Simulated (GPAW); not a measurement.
Runs of GPAW 26.7.0 on HfS2. The structure is trigonal, space group P-3m1 (No. 164). Conventional cell: a = 3.640 Å, b = 3.640 Å, c = 6.056 Å, α = 90.00°, β = 90.00°, γ = 120.00°. Hf (site symmetry -3m) has 6 S at 2.54 Å as nearest neighbours. Around S (site symmetry 3m) lie 3 Hf at 2.54 Å. The cell is a database's computed one.

```csv
task,level,potentials or basis,U,cell,k mesh,cutoff (eV),smearing,response ecut,frequency,extrapolate,vertex,qp bands,mesh quality,gap on the mesh (eV),pressure (GPa),relaxed volume (Å³/atom),largest force (eV/Å)
single point,PBE,"GPAW PAW data sets (gpaw-data 1.2.1), pw",-,"atoms moved at random, drawn with an rms of 0.05 Å",8 × 8 × 5,600,fermi-dirac 0.05 eV,-,-,-,-,-,not flagged,1.14,0.5,-,0.97
relaxation of cell and atoms,PBE+D3(BJ),"GPAW PAW data sets (gpaw-data 1.2.1), pw",-,relaxed,6 × 6 × 3,600,fermi-dirac 0.05 eV,-,-,-,-,-,not flagged,0.92,0.0,21.69,-
single point,PBE+U,"GPAW PAW data sets (gpaw-data 1.2.1), pw",Hf d U = 4 eV,as given,7 × 7 × 4,450,fermi-dirac 0.01 eV,-,-,-,-,-,not flagged,1.94,6.9,-,0.74
relaxation of cell and atoms,revPBE+D4,"the program's PAW data sets (release 1.2.1) made for this functional, pw",-,relaxed,6 × 6 × 3,600,fermi-dirac 0.05 eV,-,-,-,-,-,not flagged,0.94,0.0,21.64,-
single point,PBE,"GPAW PAW data sets (gpaw-data 1.2.1), pw",-,as given,8 × 8 × 5,600,fermi-dirac 0.05 eV,-,-,-,-,-,not flagged,(a),2.0,-,(b)
```

Alike in all rows: no spin polarisation.

Problem. Estimate the missing entries.

Solution. (a) 1.21; (b) 0.24.

Caveats: spin-orbit coupling is left out, which moves the levels of the heavy elements; an odd mesh through Γ misses points on the zone boundary, where band edges often lie; the real-space grid changes only in steps as the cell moves (some runs); this functional lacks dispersion, which binds the layers, so the pressure and a relaxed spacing across them are unreliable (some runs); the cutoff is short for stress and forces, so pressures can be off by a GPa or more (some runs).

A k mesh can miss the band edges, and the runs leave out spin-orbit coupling on Hf.

Wall time of the runs with 3 atoms in the input: PBE+U single point, 23 s; PBE single point (2 runs), 45 s to 3 min each; PBE+D3(BJ) cell relaxation, 3.3 min; revPBE+D4 cell relaxation, 6.8 min. They ran on one thread of Arm Neoverse V1. Each time covers all that its run computed. The hosts were shared with other jobs, which can slow a run.
